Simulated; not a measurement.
# NiO$_{2}$ (R-3m)

Theory: DFT PBE+D3(BJ), scalar-relativistic, plane waves, PAW.

Plane waves to 420 eV, a k mesh through Γ of 12×12×12 on the computed 3-atom cell and Gaussian smearing (0.02 eV); no spin polarisation.

The structure is relaxed at this level of theory with its symmetry kept. Whether it is the stable form of this composition wasn't checked.

```
Ni O
1.0
     1.40530    0.81135    4.81450
    -1.40530    0.81135    4.81450
     0.00000   -1.62270    4.81450
Ni O
1 2
Direct
  0.00000 0.00000 0.00000
  0.60130 0.60130 0.60130
  0.39870 0.39870 0.39870
```

Question: Kohn–Sham band gap?

Answer: 1.00 eV.

Question: Löwdin character of the top 1 eV of the valence band?

Answer: O 2p 50 %, Ni 3d 48 %.

Question: Löwdin character of the lowest 1 eV of the conduction band?

Answer: O 2p 54 %, Ni 3d 43 %.

Question: Bader charges (e)?

Answer: Ni (1 in the cell) 1.43, O (2 in the cell) -0.72.

A ferromagnetic start lost its moments in a first run, so spin was left out; other magnetic orders weren't tried.

Timing: a run of the PBE+D3(BJ) single point behind this (3 atoms in its input) took 2.1 min (wall time) on one thread of Intel Xeon at 2.5 GHz (Skylake/Cascade Lake), with a peak memory of 0.51 GiB. The host was shared, and the program was a development build.
